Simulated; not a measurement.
# NbB2 (P6/mmm): how the settings move a single-point run

Question: which choices in the input matter for NbB2 (P6/mmm)?

Computed with an electronic-structure code (reference: DFT r2SCAN, scalar-relativistic, plane waves, PAW, unless a step's input says otherwise).

2 further runs of the same task are left out: 1 for a known fault of the program, 1 that didn't finish.

## (1) The starting structure

Symmetry: P6/mmm, No. 191, hexagonal system. Conventional cell: a = 3.101 Å, b = 3.101 Å, c = 3.325 Å, α = 90.00°, β = 90.00°, γ = 120.00°. Nb (site symmetry 6/mmm) has 12 B at 2.44 Å as nearest neighbours. B (site symmetry -6m2) has 3 B at 1.79 Å and 6 Nb at 2.44 Å as nearest neighbours.

As a file:

```
Nb B
1.0
     3.10123    0.00000    0.00000
    -1.55061    2.68574    0.00000
     0.00000    0.00000    3.32507
Nb B
1 2
Cartesian
  0.0000 0.0000 0.0000
  0.0000 1.7905 1.6625
  1.5506 0.8952 1.6625
```

## (2) The reference run

Contents of input.yaml:

```yaml
crystal:
  lattice:
    - [3.1012299762, 0.0, 0.0]
    - [-1.5506149881, 2.6857439424, 0.0]
    - [0.0, 0.0, 3.3250663333]
  atoms:
    - { symbol: Nb, position: [0.0, 0.0, 0.0] }
    - { symbol: B, position: [0.3333333333, 0.6666666667, 0.5] }
    - { symbol: B, position: [0.6666666667, 0.3333333333, 0.5] }
basis:
  ecutwfc: 500
  ecutrho_ratio: 4
kpoints:
  mp_grid: { grid: [12, 12, 10] }
  band_path:
    path:
      - [[0.0, 0.0, 0.0], [0.5, 0.0, 0.0], [0.33333333, 0.33333333, 0.0], [0.0, 0.0, 0.0], [0.0, 0.0, 0.5], [0.5, 0.0, 0.5], [0.33333333, 0.33333333, 0.5], [0.0, 0.0, 0.5]]
      - [[0.5, 0.0, 0.5], [0.5, 0.0, 0.0]]
      - [[0.33333333, 0.33333333, 0.5], [0.33333333, 0.33333333, 0.0]]
    npoints: 14
hamiltonian:
  xc: r2scan
scf:
  occupations: { method: gaussian, width: 0.05 }
  n_extra_bands: 12
output:
  forces: true
  stress: true
  eigenvalues: true
  populations: true
  dos: { projected: true, de: 0.02, nscf_kmesh: { grid: [18, 18, 15] } }
  bader: true
  write_density: true
  write_potential: true
  elf: true
  volumetric_format: npy
```

On the command line:

```sh
dft run input.yaml --threads 4 --pin off --max-ram 7168MiB --backend cpu --events-out ev --progress --plain --runs-dir out
```

## (3) Variant: dispersion d4, dr2_threshold 1.0e-09

Contents of input.yaml:

```yaml
crystal:
  lattice:
    - [3.101229976219, 0.0, 0.0]
    - [-1.55061498811, 2.685743942384, 0.0]
    - [0.0, 0.0, 3.3250663333]
  atoms:
    - { symbol: Nb, position: [0.0, 0.0, 0.0] }
    - { symbol: B, position: [0.3333333333333, 0.6666666666667, 0.5] }
    - { symbol: B, position: [0.6666666666667, 0.3333333333333, 0.5] }
basis:
  ecutwfc: 500
  ecutrho_ratio: 4
kpoints:
  mp_grid: { grid: [12, 12, 10] }
hamiltonian:
  xc: r2scan
  dispersion: d4
scf:
  occupations: { method: gaussian, width: 0.05 }
  convergence: { dr2_threshold: 1.0e-09 }
output:
  forces: true
  stress: true
  write_density: true
  write_potential: true
  elf: true
  volumetric_format: npy
```

## (4) Changed: dispersion d3bjatm

Contents of input.yaml:

```yaml
crystal:
  lattice:
    - [3.101229976219, 0.0, 0.0]
    - [-1.55061498811, 2.685743942384, 0.0]
    - [0.0, 0.0, 3.3250663333]
  atoms:
    - { symbol: Nb, position: [0.0, 0.0, 0.0] }
    - { symbol: B, position: [0.3333333333333, 0.6666666666667, 0.5] }
    - { symbol: B, position: [0.6666666666667, 0.3333333333333, 0.5] }
basis:
  ecutwfc: 500
  ecutrho_ratio: 4
kpoints:
  mp_grid: { grid: [12, 12, 10] }
hamiltonian:
  xc: r2scan
  dispersion: d3bjatm
scf:
  occupations: { method: gaussian, width: 0.05 }
output:
  forces: true
  stress: true
```

## (5) Changing settings: mp_grid.grid [15, 15, 12], xc lda

Contents of input.yaml:

```yaml
crystal:
  lattice:
    - [3.101229976219, 0.0, 0.0]
    - [-1.55061498811, 2.685743942384, 0.0]
    - [0.0, 0.0, 3.3250663333]
  atoms:
    - { symbol: Nb, position: [0.0, 0.0, 0.0] }
    - { symbol: B, position: [0.3333333333333, 0.6666666666667, 0.5] }
    - { symbol: B, position: [0.6666666666667, 0.3333333333333, 0.5] }
basis:
  ecutwfc: 500
  ecutrho_ratio: 4
kpoints:
  mp_grid: { grid: [15, 15, 12] }
hamiltonian:
  xc: lda
scf:
  occupations: { method: gaussian, width: 0.05 }
output:
  forces: true
  stress: true
```

Before running it: what results should come out? Wanted: for each run, ending; energy change; pressure; gap; force.

The runs gave:

| run | ending | energy change | pressure (GPa) | gap (eV) | force (eV/Å) | cycles | time |
| --- | --- | --- | --- | --- | --- | --- | --- |
| reference | converged | 0 | 0.0 | 0.00 | 0.00 | 7 | 9.2 s |
| 1: dispersion d4, dr2_threshold 1.0e-09 | converged | -140.4 meV/atom (offset of the dispersion model) | -2.6 | 0.00 | 0.00 | 8 | 2.2 s |
| 2: dispersion d3bjatm | converged | -164.7 meV/atom (offset of the dispersion model) | -2.1 | 0.00 | 0.00 | 7 | 1.7 s |
| 3: mp_grid.grid [15, 15, 12], xc lda | converged | not comparable | -9.5 | 0.00 | 0.00 | 6 | 1.3 s |

Times don't compare one to one where runs were asked for different outputs or read a saved state (see the inputs); cycles may leave out searches for a lower state.

Residual by cycle in the longest SCF loop of each run; runs are numbered as in the table. The quantity is the density residual dr2, in eV.

| cycle | reference | run 1 | run 2 | run 3 |
| --- | --- | --- | --- | --- |
| 1 | 0.00766 | 0.00785 | 0.00785 | 0.00512 |
| 2 | 0.00308 | 0.00304 | 0.00304 | 0.00249 |
| 3 | 0.00264 | 0.00265 | 0.00265 | 2.2e-5 |
| 4 | 5.8e-5 | 4.7e-5 | 4.7e-5 | 2.8e-6 |
| 5 | 3.5e-6 | 3.6e-6 | 3.6e-6 | 1.2e-8 |
| 6 | 1.7e-7 | 2.3e-7 | 2.3e-7 | 1.3e-9 |
| 7 | 4.2e-9 | 6.3e-9 | 6.3e-9 | - |
| 8 | - | 4.9e-10 | - | - |

**Reading.** The pressure spans -9.5 to 0.0 GPa over the reference and the converged variants.

Timing: 4 timed runs behind this (inputs of 3 atoms) took 1.3 to 9.2 s of wall time each, on 4 threads of Arm Neoverse V2. For example: r2SCAN single point, 9.2 s. The hosts were shared, so the times are rough. The program was a development build.
